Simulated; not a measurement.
# Sensitivity of the gradients in TlBr with oxygen replacing Br to the input

Cell: a supercell of TlBr (space group Cmcm) built from a Materials Project structure (computed, not necessarily an observed phase), with all atoms left at the host's positions.

Space group Amm2 (No. 38); a = 9.9435, b = 13.2585, c = 12.4445 Å.

```csv
site,Wyckoff,site symmetry,x,y,z
Tl1,4c,.m.,0.2500,0.5000,0.2223
Tl3,8f,1,0.2500,0.6667,0.7223
Tl7,2b,mm2,0.5000,0.5000,0.4444
Tl8,2a,mm2,0.0000,0.5000,0.4444
Tl9,4e,m..,0.5000,0.6667,0.9444
Tl10,4d,m..,0.0000,0.6667,0.9444
O,2b,mm2,0.5000,0.5000,0.6966
Br14,2a,mm2,0.0000,0.5000,0.6966
Br15,4e,m..,0.5000,0.6667,0.1966
Br16,4d,m..,0.0000,0.6667,0.1966
Br19,4c,.m.,0.2500,0.5000,0.9701
Br21,8f,1,0.2500,0.6667,0.4701
```

One atom of each set is listed; the run and its k-mesh use a cell of 24 atoms with edges of 9.09, 12.44, 9.94 Å.

Reference run. The numbers come from a DFT calculation (PBE, plane waves and PAW, scalar-relativistic, 420 eV cutoff, Γ-centred 3×3×2 k-points, Fermi–Dirac smearing 0.01 eV, cell charge -1).

**Question.** The input is changed as follows: `basis.ecutwfc`: not typed → 51.4 Ry. What happens to V_zz (10²¹ V/m²) and η?

**Answer.** 

| site | V_zz reference | η reference | V_zz changed | η changed |
| --- | --- | --- | --- | --- |
| Tl1 | 4.09 | 0.64 | 4.09 | 0.64 |
| Tl3 | -7.08 | 0.58 | -7.10 | 0.57 |
| Tl7 | -14.44 | 0.25 | -14.45 | 0.25 |
| Tl8 | 2.97 | 0.36 | 2.97 | 0.36 |
| Tl9 | -5.69 | 0.48 | -5.69 | 0.48 |
| Tl10 | 3.71 | 0.32 | 3.71 | 0.32 |
| O | 0.50 | 0.60 | 0.50 | 0.60 |
| Br14 | 1.67 | 0.51 | 1.67 | 0.51 |
| Br15 | 2.51 | 0.70 | 2.51 | 0.70 |
| Br16 | -1.34 | 0.31 | -1.34 | 0.31 |
| Br19 | 1.48 | 0.08 | 1.48 | 0.08 |
| Br21 | 1.67 | 0.99 | 1.67 | 0.99 |

No V_zz moves by more than 0.02. SCF iterations: 12 and 12.

On the reference run: The defect repeats with the cell of 24 atoms, so it feels its images: sites between two images don't show the values beside a lone defect, and zeros or small values of η there can come from the images' arrangement. Br and Tl carry a gradient in the pure host already, so the values there aren't the defect's effect alone. A uniform background compensates the cell's charge. Spin–orbit coupling is left out, which by the program's warning shifts gradients at and beside heavy atoms such as Tl by some per cent, and by up to a factor of two. With a gap of 0.5 eV on this mesh, small gradients can still move by 0.1 × 10²¹ V/m² or more as the k-mesh gets denser. The neighbours have not yet relaxed around the defect (largest force 1.1 eV/Å), so a real crystal will differ.

Cost: of two timed runs behind this (inputs of 24 atoms), the shorter needed 75 s of wall time and the longer 2.6 min, on one thread of Intel Xeon 6975P-C (Granite Rapids). Launch command: `dft run input.yaml --threads 1 --pin off --max-ram 3072MiB --backend cpu --events-out ev --progress --plain --runs-dir out`. The machines were shared, so the times are rough. The program was a development build.
